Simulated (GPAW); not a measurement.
Crystal: ScF3.

```xyz
4
Lattice="4.0125 0.0000 0.0000 0.0000 4.0125 0.0000 0.0000 0.0000 4.0125" Properties=species:S:1:pos:R:3 pbc="T T T"
Sc    0.0000    0.0000    0.0000
F     0.0000    0.0000    2.0062
F     2.0062    0.0000    0.0000
F     0.0000    2.0062    0.0000
```

Base run:

```yaml
Program: GPAW 26.7.0
Functional: PBE
Potentials_or_basis: GPAW PAW data sets (gpaw-data 1.2.1)
Basis: fd
Grid_spacing: 0.2 Å
k_mesh: 6 × 6 × 6
Occupations: fermi-dirac, width 0.05 eV
Spin: no spin polarisation
```

Its results: band gap on the k mesh 6.33 eV, indirect (least direct gap 6.85 eV).

Task: The run is repeated on the same cell with these changes: functional from PBE to r4SCAN; basis from fd to pw. What comes out?

Result: Band gap on the k mesh 7.14 eV, indirect (least direct gap 7.66 eV).

Several settings changed at once, so the effect can't be laid on one alone.

Time and hardware: of two timed runs behind this (inputs of 4 atoms), the shorter needed 2.7 min of wall time and the longer 2.9 min, on one thread of AMD EPYC 9R14 (Zen 4) or AMD EPYC 9R45 (Zen 5). The hosts were shared, so the times are rough.
